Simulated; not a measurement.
## FeI2 under changes of volume

One of the cells (31.804 Å³/atom); the others are scaled copies at fixed shape and fractional positions:

```
CELL_PARAMETERS angstrom
4.04000 0.00000 0.00000
-2.02000 3.49874 0.00000
0.00000 0.00000 6.75000
ATOMIC_POSITIONS crystal
I 0.66667 0.33333 0.75000
I 0.33333 0.66667 0.25000
Fe 0.00000 0.00000 0.00000
```

```yaml
Program: an electronic-structure code
Functional: PBEsol
Potentials_or_basis: built-in PAW
Cutoff: "420 eV (not typed: the program's choice for these potentials)"
k_mesh: 8 × 8 × 4
Occupations: fermi-dirac, width 0.05 eV
Spin: collinear spin, ferromagnetic start
Starting_moments: "[0.0, 0.0, 3.0] μB"
```

| volume (Å³/atom) | energy over the lowest point (meV/atom) | pressure (GPa) | largest force (eV/Å) |
| --- | --- | --- | --- |
| 29.895 | 0.00 | -1.8 | 0.488 |
| 30.531 | ? | ? | ? |
| 31.167 | 20.42 | -3.2 | 0.676 |
| 31.804 | 34.27 | -3.7 | 0.758 |
| 32.440 | 50.14 | -4.2 | 0.833 |
| 33.076 | 67.79 | -4.6 | 0.901 |
| 33.712 | 86.99 | -5.0 | 0.964 |

What does the run at 30.531 Å³/atom give?

Energy over the lowest point 8.89 meV/atom; pressure -2.5 GPa; largest force 0.586 eV/Å.

Worked out: A Birch-Murnaghan fit of order 3 (a polynomial in V^(-2/3)) to the other rows has no minimum within the range. It gives 8.89 meV/atom at 30.531 Å³/atom, against the run's 8.89, and -dE/dV = -2.6 GPa, against -2.5.

Energies are extrapolated to zero smearing.

Caveats: the cell's inner coordinates are idealised or old, which leaves forces on the atoms; this functional lacks dispersion, which binds the layers, so the pressure and a relaxed spacing across them are unreliable; the PAW data sets come from PBE, with cores solved anew for the run's functional, which leaves a small shift of forces and pressure.

Timing: 7 timed runs behind this (PBEsol single point; inputs of 3 atoms) took 7.8 to 11 s of wall time each (median 8.8 s), on 2 threads of Arm Neoverse V2. Launch command: `dft run input.yaml --threads 2 --pin off --max-ram 5632MiB --backend cpu --events-out ev --progress --plain --runs-dir out`. The hosts were shared with other jobs. The program was a development build.
